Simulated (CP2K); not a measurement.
# Al2O3 (Cmc2_1) in CP2K: notebook

The runs below take Al2O3 through single point, with PBE, AM05, OLYP, optB88-vdW.

All numbers are computed with CP2K 2026.2; they aren't measurements. Logs are shortened: lines on timing, memory, paths and dates and some standing lists are left out, and cuts for length are marked.

## 1. The crystal as given

The structure is orthorhombic, space group Cmc2_1 (No. 36). Conventional cell: a = 9.671 Å, b = 5.504 Å, c = 4.925 Å, α = 90.00°, β = 90.00°, γ = 90.00°. Al (site symmetry 1) has 4 O at 1.68 to 1.80 Å as nearest neighbours. O (site symmetry m) is surrounded by 2 Al at 1.68 Å. O (site symmetry 1) has 3 Al at 1.78 to 1.80 Å as nearest neighbours.

Measurements of this composition are mostly on another form, of space group No. 167.

## 2. Single point, PBE

al2o3_scf.inp reads:

```
&GLOBAL
  PROJECT al2o3_scf
  RUN_TYPE ENERGY_FORCE
  PRINT_LEVEL LOW
&END GLOBAL
&FORCE_EVAL
  METHOD QS
  STRESS_TENSOR ANALYTICAL
  &DFT
    BASIS_SET_FILE_NAME BASIS_MOLOPT_UZH
    POTENTIAL_FILE_NAME POTENTIAL_UZH
    &MGRID
      CUTOFF 850
      REL_CUTOFF 60
      NGRIDS 4
    &END MGRID
    &QS
      METHOD GPW
      EPS_DEFAULT 1.0E-9
    &END QS
    &KPOINTS
      SCHEME MONKHORST-PACK 4 4 4
      GAMMA_CENTERED T
      SYMMETRY T
      SYMMETRY_BACKEND SPGLIB
    &END KPOINTS
    &SCF
      SCF_GUESS ATOMIC
      EPS_SCF 1.0E-6
      MAX_SCF 100
      ADDED_MOS 26
      CHOLESKY OFF
      EPS_EIGVAL 1.0E-7
      &DIAGONALIZATION ON
        ALGORITHM STANDARD
      &END DIAGONALIZATION
      &MIXING ON
        METHOD BROYDEN_MIXING
        ALPHA 0.4
        BETA 1.5
        NBUFFER 8
      &END MIXING
      &SMEAR ON
        METHOD FERMI_DIRAC
        ELECTRONIC_TEMPERATURE [K] 580.226
      &END SMEAR
    &END SCF
    &XC
      &XC_FUNCTIONAL PBE
      &END XC_FUNCTIONAL
    &END XC
    &PRINT
      &KPOINTS ON
      &END KPOINTS
      &MULLIKEN ON
      &END MULLIKEN
      &MO ON
        ENERGIES T
        OCCUPATION_NUMBERS T
        &EACH
          QS_SCF 0
        &END EACH
        ADD_LAST NUMERIC
      &END MO
    &END PRINT
  &END DFT
  &SUBSYS
    &CELL
      ABC 5.5639066264 5.5639066264 4.9245329300
      ALPHA_BETA_GAMMA 90.0000000000 90.0000000000 59.2929234010
      PERIODIC XYZ
    &END CELL
    &COORD
      Al  0.9764049699 1.5721283136 4.5885430299
      Al  6.5548113268 4.7470903464 4.5885430299
      Al  1.8502992906 0.0366965248 2.1262765649
      Al  7.4287056475 3.2116585576 2.1262765649
      O   3.4377530121 3.7356506047 2.4088411921
      O   1.5316208620 1.6320558163 2.8932722733
      O   6.2197658032 4.3003236405 2.8932722733
      O   2.1853448142 0.4834632307 0.4310058083
      O   6.8734897554 3.1517310549 0.4310058083
      O   4.9673576053 1.0481362665 4.8711076571
    &END COORD
    &KIND Al
      BASIS_SET DZVP-MOLOPT-PBE-GTH-q3
      POTENTIAL GTH-PBE-q3
    &END KIND
    &KIND O
      BASIS_SET DZVP-MOLOPT-PBE-GTH-q6
      POTENTIAL GTH-PBE-q6
    &END KIND
    &PRINT
      &ATOMIC_COORDINATES ON
      &END ATOMIC_COORDINATES
      &CELL ON
      &END CELL
    &END PRINT
  &END SUBSYS
  &PRINT
    &FORCES ON
    &END FORCES
    &STRESS_TENSOR ON
    &END STRESS_TENSOR
  &END PRINT
&END FORCE_EVAL
```

Potentials or basis: POTENTIAL_UZH Al GTH-PBE-q3, O GTH-PBE-q6; DZVP-MOLOPT-PBE-GTH basis.

Launch:

```console
$ OMP_NUM_THREADS=1 cp2k.psmp -i al2o3_scf.inp -o al2o3_scf.out
```

al2o3_scf.out:

```text

 CP2K| version string:                                       CP2K version 2026.2
 CP2K| Input file name                                             al2o3_scf.inp

 GLOBAL| Force Environment number                                              1
 GLOBAL| Basis set file name                                    BASIS_MOLOPT_UZH
 GLOBAL| Potential file name                                       POTENTIAL_UZH
 GLOBAL| MM Potential file name                                     MM_POTENTIAL
 GLOBAL| Coordinate file name                                      __STD_INPUT__
 GLOBAL| Method name                                                        CP2K
 GLOBAL| Project name                                                  al2o3_scf
 GLOBAL| Run type                                                   ENERGY_FORCE
 GLOBAL| FFT library                                                       FFTW3
[... 6 lines left out ...]
 GLOBAL| Total number of message passing processes                             1
 GLOBAL| Number of threads for this process                                    1
 GLOBAL| CPU model name                                 Intel(R) Xeon(R) 6975P-C

 CELL| Volume [angstrom^3]:                                           131.074045
 CELL| Vector a [angstrom]:       5.564     0.000     0.000   |a| =     5.563907
 CELL| Vector b [angstrom]:       2.841     4.784     0.000   |b| =     5.563907
 CELL| Vector c [angstrom]:       0.000     0.000     4.925   |c| =     4.924533
 CELL| Angle (b,c), alpha [degree]:                                    90.000000
 CELL| Angle (a,c), beta  [degree]:                                    90.000000
 CELL| Angle (a,b), gamma [degree]:                                    59.292923
 CELL| Numerically orthorhombic:                                              NO
 CELL| Periodicity                                                           XYZ

 CELL_REF| Volume [angstrom^3]:                                       131.074045
 CELL_REF| Vector a [angstrom     5.564     0.000     0.000   |a| =     5.563907
 CELL_REF| Vector b [angstrom     2.841     4.784     0.000   |b| =     5.563907
 CELL_REF| Vector c [angstrom     0.000     0.000     4.925   |c| =     4.924533
 CELL_REF| Angle (b,c), alpha [degree]:                                90.000000
 CELL_REF| Angle (a,c), beta  [degree]:                                90.000000
 CELL_REF| Angle (a,b), gamma [degree]:                                59.292923
 CELL_REF| Numerically orthorhombic:                                          NO
 CELL_REF| Periodicity                                                       XYZ
[... 10 lines left out ...]

  Total number of            - Atomic kinds:                                   2
                             - Atoms:                                         10
                             - Shell sets:                                    10
                             - Shells:                                        50
                             - Primitive Cartesian functions:                 46
                             - Cartesian basis functions:                    140
                             - Spherical basis functions:                    130

  Maximum angular momentum of- Orbital basis functions:                        2
                             - Local part of the GTH pseudopotential:          2
                             - Non-local part of the GTH pseudopotential:      2

 MODULE QUICKSTEP: ATOMIC COORDINATES IN ANGSTROM

   Atom Kind Element         X             Y             Z       Z(eff)     Mass
      1    1 Al   13      0.976405      1.572128      4.588543   3.0000  26.9815
      2    1 Al   13      6.554811      4.747090      4.588543   3.0000  26.9815
      3    1 Al   13      1.850299      0.036697      2.126277   3.0000  26.9815
      4    1 Al   13      7.428706      3.211659      2.126277   3.0000  26.9815
      5    2 O     8      3.437753      3.735651      2.408841   6.0000  15.9994
      6    2 O     8      1.531621      1.632056      2.893272   6.0000  15.9994
      7    2 O     8      6.219766      4.300324      2.893272   6.0000  15.9994
      8    2 O     8      2.185345      0.483463      0.431006   6.0000  15.9994
      9    2 O     8      6.873490      3.151731      0.431006   6.0000  15.9994
     10    2 O     8      4.967358      1.048136      4.871108   6.0000  15.9994

 SCF PARAMETERS         Density guess:                                    ATOMIC
[... 9 lines left out ...]
                        --------------------------------------------------------
                        level_shift [a.u.]:                             0.000000
                        added MOs                                        26    0
                        --------------------------------------------------------
                        Mixing method:                            BROYDEN_MIXING
[... 26 lines left out ...]
[... 31 lines left out ...]
    12 Broy./Diag. 0.40E+00    4.3     0.00009774      -105.1357665059  3.73E-03
    13 Broy./Diag. 0.40E+00    4.2     0.00004792      -105.1346838109  1.08E-03
    14 Broy./Diag. 0.40E+00    4.2     0.00003229      -105.1348159066 -1.32E-04
    15 Broy./Diag. 0.40E+00    4.2     0.00000437      -105.1347386136  7.73E-05
    16 Broy./Diag. 0.40E+00    4.2     0.00000584      -105.1347627213 -2.41E-05
    17 Broy./Diag. 0.40E+00    4.3     0.00000123      -105.1348129700 -5.02E-05
    18 Broy./Diag. 0.40E+00    4.3     0.00000144      -105.1348395226 -2.66E-05
    19 Broy./Diag. 0.40E+00    4.3     0.00000059      -105.1348319577  7.56E-06

  *** SCF run converged in    19 steps ***

  Electronic density on regular grids:        -47.9999999397        0.0000000603
  Core density on regular grids:               47.9999999624       -0.0000000376
  Total charge density on r-space grids:        0.0000000226
  Total charge density g-space grids:           0.0000000226

  Overlap energy of the core charge distribution:               0.00000001486388
  Self energy of the core charge distribution:               -271.81710160251527
  Core Hamiltonian energy:                                     77.56995087618780
  Hartree energy:                                             114.04684406590772
  Exchange-correlation energy:                                -24.93452531213037
  Electronic entropic energy:                                  -0.00000000000000
  Fermi energy:                                                 0.13146540048509

  Total energy:                                              -105.13483195768623
  Total energy (extrapolated to T->0):                       -105.13483195768623

 MO| EIGENVALUES AND OCCUPATION NUMBERS FOR K POINT 1
 MO|
 MO|  Index      Eigenvalue [a.u.]        Eigenvalue [eV]             Occupation
 MO|      1              -0.613362             -16.690419               2.000000
 MO|      2              -0.584140             -15.895263               2.000000
 MO|      3              -0.577971             -15.727403               2.000000
 MO|      4              -0.573961             -15.618280               2.000000
 MO|      5              -0.515333             -14.022934               2.000000
 MO|      6              -0.512852             -13.955406               2.000000
[... 775 lines left out ...]
 MO|     49               0.817437              22.243589               0.000000
 MO|     50               0.858101              23.350111               0.000000
 MO| Sum:                                                              48.000000
 MO| E(Fermi):            0.131465 a.u.          3.577355 eV

 [... the levels of further k-points ...]

 !-----------------------------------------------------------------------------!
                     Mulliken Population Analysis

 #  Atom  Element  Kind  Atomic population                           Net charge
       1     Al       1          1.494909                              1.505091
       2     Al       1          1.494908                              1.505092
       3     Al       1          1.494908                              1.505092
       4     Al       1          1.494910                              1.505090
       5     O        2          6.855770                             -0.855770
       6     O        2          7.077205                             -1.077205
       7     O        2          7.077206                             -1.077206
       8     O        2          7.077206                             -1.077206
       9     O        2          7.077205                             -1.077205
      10     O        2          6.855772                             -0.855772
 # Total charge                             48.000000                  0.000000

 !-----------------------------------------------------------------------------!

 ENERGY| Total FORCE_EVAL ( QS ) energy [hartree]           -105.134839295315643

 FORCES| Atomic forces [hartree/bohr]
 FORCES|   Atom     x               y               z               |f|
 FORCES|      1 -4.50163102E-03 -9.89360981E-04 -9.73887922E-04   4.71083588E-03
 FORCES|      2  3.14933599E-03  3.36521091E-03 -9.73938954E-04   4.71078748E-03
 FORCES|      3 -3.14935732E-03 -3.36524764E-03 -9.73975318E-04   4.71083550E-03
 FORCES|      4  4.50163994E-03  9.89365586E-04 -9.73915714E-04   4.71085111E-03
 FORCES|      5  8.51469959E-04 -1.49598804E-03  2.02328067E-03   2.65643483E-03
 FORCES|      6  3.81934405E-04  1.92823415E-04  7.74755609E-05   4.34807108E-04
 FORCES|      7 -3.60874414E-04 -2.29898984E-04  7.73993470E-05   4.34827028E-04
 FORCES|      8  3.60909582E-04  2.29906812E-04  7.73890686E-05   4.34858525E-04
 FORCES|      9 -3.81946597E-04 -1.92838580E-04  7.75051845E-05   4.34829823E-04
 FORCES|     10 -8.51480463E-04  1.49602742E-03  2.02327343E-03   2.65645485E-03
 FORCES| Sum     5.31801721E-11 -7.83975914E-11  4.60605355E-04
 FORCES| Total atomic force                                       4.60605355E-04

 STRESS| Analytical stress tensor [bar]
 STRESS|                        x                   y                   z
 STRESS|      x        3.77385505395E+04  -1.74598950661E+03  -1.41153418332E-02
 STRESS|      y       -1.74598950661E+03   3.98128698365E+04   3.21262683613E-02
 STRESS|      z       -1.41153418332E-02   3.21262683613E-02   4.25706320375E+04
 STRESS| 1/3 Trace                                             4.00406841378E+04
 STRESS| Determinant                                           6.38317475497E+13

 STRESS| Eigenvectors and eigenvalues of the analytical stress tensor [bar]
 STRESS|                        1                   2                   3
 STRESS| Eigenvalues   3.67449025916E+04   4.08065177837E+04   4.25706320382E+04
 STRESS|      x           0.869112451209     -0.494614543931     -0.000009245553
 STRESS|      y           0.494614544017      0.869112451033      0.000017502926
 STRESS|      z          -0.000000621776     -0.000019784996      0.999999999804
```

Wall time 90 s (1 thread of Intel Xeon 6975P-C (Granite Rapids), shared host); peak memory 0.88 GiB.

What came out:

```
Free energy            : -2860.8645 eV
Pressure               : 4.0 GPa
Largest force          : 0.242 eV/Å
Band gap on the k mesh : 4.40 eV, direct
Mulliken charges       : Al +1.51; O -0.86, -1.08 e
```

Forces on the atoms (eV/Å):
```
Al  -0.231 -0.051 -0.050
Al   0.162  0.173 -0.050
Al  -0.162 -0.173 -0.050
Al   0.231  0.051 -0.050
O    0.044 -0.077  0.104
O    0.020  0.010  0.004
O   -0.019 -0.012  0.004
O    0.019  0.012  0.004
O   -0.020 -0.010  0.004
O   -0.044  0.077  0.104
```

Caveat: Mulliken charges move with the basis; the basis of atomic orbitals isn't converged, which shifts pressures, moduli and gaps.

## 3. Single point, AM05

Changes to al2o3_scf.inp since step 2:

```diff
@@ -48,3 +48,7 @@
     &XC
-      &XC_FUNCTIONAL PBE
+      &XC_FUNCTIONAL
+        &GGA_X_AM05
+        &END GGA_X_AM05
+        &GGA_C_AM05
+        &END GGA_C_AM05
       &END XC_FUNCTIONAL
```

Potentials or basis: POTENTIAL_UZH Al GTH-PBE-q3, O GTH-PBE-q6; DZVP-MOLOPT-PBE-GTH basis.

Launch:

```console
$ OMP_NUM_THREADS=1 cp2k.psmp -i al2o3_scf.inp -o al2o3_scf.out
```

Wall time 97 s (1 thread of Intel Xeon 6975P-C (Granite Rapids), shared host); peak memory 0.88 GiB.

Results (log left out):

```yaml
Free_energy: -2848.3876 eV
Pressure: 4.1 GPa
Largest_force: 0.218 eV/Å
Band_gap_on_the_k_mesh: 4.37 eV, direct
Mulliken_charges: Al +1.50; O -0.85, -1.07 e
```

Forces in eV/Å, atoms in the order of the input:
```
Al  -0.205 -0.047 -0.059
Al   0.145  0.152 -0.059
Al  -0.145 -0.152 -0.059
Al   0.205  0.047 -0.059
O    0.038 -0.066  0.152
O    0.049  0.014 -0.023
O   -0.037 -0.034 -0.023
O    0.037  0.034 -0.023
O   -0.049 -0.014 -0.023
O   -0.038  0.066  0.152
```

Stress tensor (GPa, compression positive):
```
4.14 0.09 0.00
0.09 4.03 0.00
0.00 0.00 4.13
```

Levels at points of the mesh, in eV from the valence-band top:
```tsv
k point	band 22	band 23	band 24	band 25	band 26	band 27
(0.00, 0.00, 0.00)	-0.50	-0.04	0.00	4.37	8.72	8.74
(0.00, 0.00, 0.50)	-0.46	-0.15	-0.15	6.71	6.71	8.01
(0.00, 0.50, 0.00)	-0.45	-0.24	-0.21	6.48	6.95	8.78
(0.00, 0.50, 0.50)	-0.48	-0.13	-0.13	7.61	7.61	8.23
(0.50, 0.50, 0.00)	-0.63	-0.23	-0.22	6.10	7.24	8.51
(0.50, 0.50, 0.50)	-0.75	-0.24	-0.24	7.62	7.62	8.12
```

Caveat: Mulliken charges move with the basis; the potentials were made for another functional, which shifts forces and pressure; the basis of atomic orbitals isn't converged, which shifts pressures, moduli and gaps. As with any semilocal functional, this AM05 gap is likely too small.

## 4. Single point, OLYP

Changes to al2o3_scf.inp since step 3:

```diff
@@ -49,6 +49,6 @@
       &XC_FUNCTIONAL
-        &GGA_X_AM05
-        &END GGA_X_AM05
-        &GGA_C_AM05
-        &END GGA_C_AM05
+        &GGA_X_OPTX
+        &END GGA_X_OPTX
+        &GGA_C_LYP
+        &END GGA_C_LYP
       &END XC_FUNCTIONAL
```

Launch:

```console
$ OMP_NUM_THREADS=1 cp2k.psmp -i al2o3_scf.inp -o al2o3_scf.out
```

Wall time 2.2 min (1 thread of Intel Xeon 6975P-C (Granite Rapids), shared host); peak memory 0.88 GiB.

The run converged. Its results:

* Free energy: -2863.0800 eV
* Pressure: 2.8 GPa
* Band gap on the k mesh: 4.83 eV, direct
* Mulliken charges: Al +1.67; O -0.97, -1.18 e

Stress tensor (GPa, compression positive):
```
 1.97 -0.81  0.00
-0.81  2.93  0.00
 0.00  0.00  3.38
```

Levels at points of the mesh, in eV from the valence-band top:
```tsv
k point	band 20	band 21	band 22	band 23	band 24	band 25	band 26	band 27	band 28	band 29
(0.00, 0.00, 0.00)	-1.54	-0.82	-0.46	-0.05	0.00	4.83	9.08	9.21	9.45	10.12
(0.00, 0.00, 0.50)	-1.76	-0.42	-0.42	-0.15	-0.15	7.13	7.13	8.41	8.41	9.80
(0.00, 0.50, 0.00)	-1.77	-0.64	-0.42	-0.24	-0.20	6.88	7.40	9.25	9.59	9.85
(0.00, 0.50, 0.50)	-2.03	-0.47	-0.47	-0.12	-0.12	8.02	8.02	8.67	8.67	8.96
(0.50, 0.50, 0.00)	-1.28	-0.86	-0.59	-0.21	-0.21	6.47	7.80	8.91	9.40	9.77
(0.50, 0.50, 0.50)	-1.47	-0.69	-0.69	-0.23	-0.23	8.03	8.03	8.60	8.60	8.93
```

Caveat: the forces don't sum to zero, a sign of grid noise; Mulliken charges move with the basis; the potentials were made for another functional, which shifts forces and pressure; the basis of atomic orbitals isn't converged, which shifts pressures, moduli and gaps.

## 5. Single point, optB88-vdW

Changes to al2o3_scf.inp since step 4:

```diff
@@ -49,7 +49,15 @@
       &XC_FUNCTIONAL
-        &GGA_X_OPTX
-        &END GGA_X_OPTX
-        &GGA_C_LYP
-        &END GGA_C_LYP
+        &GGA_X_OPTB88_VDW
+        &END GGA_X_OPTB88_VDW
+        &LDA_C_PW
+        &END LDA_C_PW
       &END XC_FUNCTIONAL
+      &VDW_POTENTIAL
+        POTENTIAL_TYPE NON_LOCAL
+        &NON_LOCAL
+          TYPE DRSLL
+          KERNEL_FILE_NAME vdW_kernel_table.dat
+          CUTOFF 300
+        &END NON_LOCAL
+      &END VDW_POTENTIAL
     &END XC
```

Launch:

```console
$ OMP_NUM_THREADS=1 cp2k.psmp -i al2o3_scf.inp -o al2o3_scf.out
```

Wall time 1.8 min (1 thread of Intel Xeon 6975P-C (Granite Rapids), shared host); peak memory 1.1 GiB.

Results (log left out):

```
Free energy            : -2873.5917 eV
Pressure               : 2.7 GPa
Band gap on the k mesh : 4.43 eV, direct
Mulliken charges       : Al +1.50; O -0.85, -1.07 e
```

Stress tensor (GPa, compression positive):
```
 2.51 -0.12  0.00
-0.12  2.65  0.00
 0.00  0.00  3.06
```

Levels at points of the mesh, in eV from the valence-band top:
```csv
k point,band 21,band 22,band 23,band 24,band 25,band 26,band 27,band 28
"(0.00, 0.00, 0.00)",-0.87,-0.49,-0.04,0.00,4.43,8.93,8.97,9.17
"(0.00, 0.00, 0.50)",-0.46,-0.46,-0.15,-0.15,6.75,6.75,8.26,8.26
"(0.00, 0.50, 0.00)",-0.68,-0.45,-0.24,-0.22,6.57,6.94,8.89,9.23
"(0.00, 0.50, 0.50)",-0.48,-0.48,-0.13,-0.13,7.72,7.72,8.27,8.27
"(0.50, 0.50, 0.00)",-0.93,-0.63,-0.23,-0.21,6.24,7.13,8.75,9.13
"(0.50, 0.50, 0.50)",-0.74,-0.74,-0.24,-0.24,7.75,7.75,8.13,8.13
```

Caveat: the forces don't sum to zero, a sign of grid noise; Mulliken charges move with the basis; the potentials were made for another functional, which shifts forces and pressure; the basis of atomic orbitals isn't converged, which shifts pressures, moduli and gaps.

## 6. Summary

```csv
level,cutoff of the non-local correlation (Ry),gap on the mesh (eV),pressure (GPa),largest force (eV/Å)
PBE,-,4.40,4.0,0.24
AM05,-,4.37,4.1,0.22
OLYP,-,4.83,2.8,-
optB88-vdW,300,4.43,2.7,-
```

Alike in all rows: task single point; potentials or basis POTENTIAL_UZH Al GTH-PBE-q3, O GTH-PBE-q6; DZVP-MOLOPT-PBE-GTH basis; no spin polarisation; cell as given; k mesh 4 × 4 × 4; smearing fermi-dirac 0.05 eV.

Caveats: the basis of atomic orbitals isn't converged, which shifts pressures, moduli and gaps; the potentials were made for another functional, which shifts forces and pressure (some runs); the forces don't sum to zero, a sign of grid noise (some runs).

Total energies depend on the potentials used, so only differences within one code and one set of settings carry meaning.
